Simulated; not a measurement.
Epitaxial strain in Ta2Si: moduli and critical thickness

Computed with DFT PBEsol, scalar-relativistic, plane waves, PAW. Settings: 420 eV cutoff, 6×6×8 k-mesh, Gaussian smearing of 0.10 eV, no spin polarisation.

Starting point, cell and atoms relaxed:

```yaml
crystal:
  lattice:
    - [6.13675, 0.00000, 0.00000]
    - [0.00000, 6.13675, 0.00000]
    - [0.00000, 0.00000, 5.03980]
  atoms:
    - { symbol: Ta, position: [0.33693, 0.16307, 0.50000] }
    - { symbol: Ta, position: [0.83693, 0.33693, 0.50000] }
    - { symbol: Ta, position: [0.16307, 0.33693, 0.00000] }
    - { symbol: Ta, position: [0.66307, 0.16307, 0.00000] }
    - { symbol: Ta, position: [0.83693, 0.66307, 0.00000] }
    - { symbol: Ta, position: [0.33693, 0.83693, 0.00000] }
    - { symbol: Ta, position: [0.66307, 0.83693, 0.50000] }
    - { symbol: Ta, position: [0.16307, 0.66307, 0.50000] }
    - { symbol: Si, position: [0.00000, 0.00000, 0.25000] }
    - { symbol: Si, position: [0.00000, 0.00000, 0.75000] }
    - { symbol: Si, position: [0.50000, 0.50000, 0.75000] }
    - { symbol: Si, position: [0.50000, 0.50000, 0.25000] }
```

The a-b plane is strained alike in both directions, as on a substrate, while c and the atoms relax within the symmetry that the strain leaves. Stress is positive in compression; energies are free energies at the smearing used, per atom. In a metal the modulus and the response of c depend on the k mesh and the smearing, and in simple metals such as Al they can be off by tens of per cent.

Spin–orbit coupling is left out, which can shift energies with elements as heavy as these.

```json
{"strain (%)": "-2.0", "c (Å)": "5.1454", "σ in plane (GPa)": "7.55", "ΔE (meV/atom)": "14.09"}
{"strain (%)": "-1.0", "c (Å)": "5.0935", "σ in plane (GPa)": "3.48", "ΔE (meV/atom)": "3.27"}
{"strain (%)": "+0.0", "c (Å)": "5.0398", "σ in plane (GPa)": "-0.06", "ΔE (meV/atom)": "0.00"}
{"strain (%)": "+1.0", "c (Å)": "4.9968", "σ in plane (GPa)": "-3.85", "ΔE (meV/atom)": "3.80"}
```

Problem. Get the biaxial modulus twice, from the stresses and from the energies of the innermost pair.

Solution. From stress: M = −Δσ/Δε = (3.48 − (-3.85)) / 0.020 = 366 GPa. Two in-plane directions each store σε/2, so the energy density is Mε²: M = (mean ΔE)/(V ε²) = 3.54 meV / (15.816 Å³ × 0.010²) × 0.16022 GPa Å³/meV = 358 GPa. The two differ by 2 %: energies of a few meV carry noise.

Problem. How does c respond, and up to what thickness can a film with 1 % or 2 % misfit stay coherent on a thick substrate?

Solution. c answers with ε_c = −0.96 ε. In an isotropic solid that ratio is 2ν/(1 − ν), so ν = r/(2 + r) = 0.32. A film of thickness h stores Mε²h per area, 36.6 mJ/m² per nm at 1 %. The Matthews–Blakeslee balance for pure edge misfit dislocations, h = b/(8πf(1 + ν)) × (ln(h/b) + 1), with b taken as the in-plane vector a = 6.14 Å, solved by iteration, gives 6.1 nm at f = 1 % and 2.0 nm at 2 %. This is an isotropic estimate in which the moduli cancel; the real Burgers vector, glide system, anisotropy and slow kinetics can shift it by a factor of a few, mostly upward.

Ta2Si is stiff in the a-b plane, as expected for a metal whose partly filled Ta 5d band mostly occupies bonding states, with Ta–Si d-p hybridisation probably adding to the resistance. The c axis lengthens under in-plane compression and shortens under tension, but this offsets only about half of the area change, so the film also pays for a change in volume. Ordinary anharmonicity would make compression costlier than tension, yet at 1 % the energies run the other way. The slight residual tension in the starting cell accounts for part of this, and the stress increments show no steady stiffening either, so these data don't establish an anharmonic trend.

The coherent thickness falls from 6.1 to 2.0 nm when the misfit doubles, more than in simple inverse proportion, because a thinner film also lowers the logarithmic energy cost of a dislocation. At the larger misfit the film is only a few unit cells thick, where surface and interface bonding, absent from this bulk calculation, may matter as much as elastic energy.

Wall time of the runs with 12 atoms in the input, where recorded: PBEsol single point, 60 s; PBEsol cell relaxation (3 runs), 4.2 to 5.8 min each. They ran on one thread of Intel Xeon Platinum 8259CL (Skylake/Cascade Lake). Launch command: `dft run input.yaml --threads 1 --pin off --max-ram 2560MiB --backend cpu --events-out ev --progress --plain --runs-dir out`. The times give a sense of scale, and aren't a controlled comparison. The hosts were shared, so the times are rough. The program was a development build.
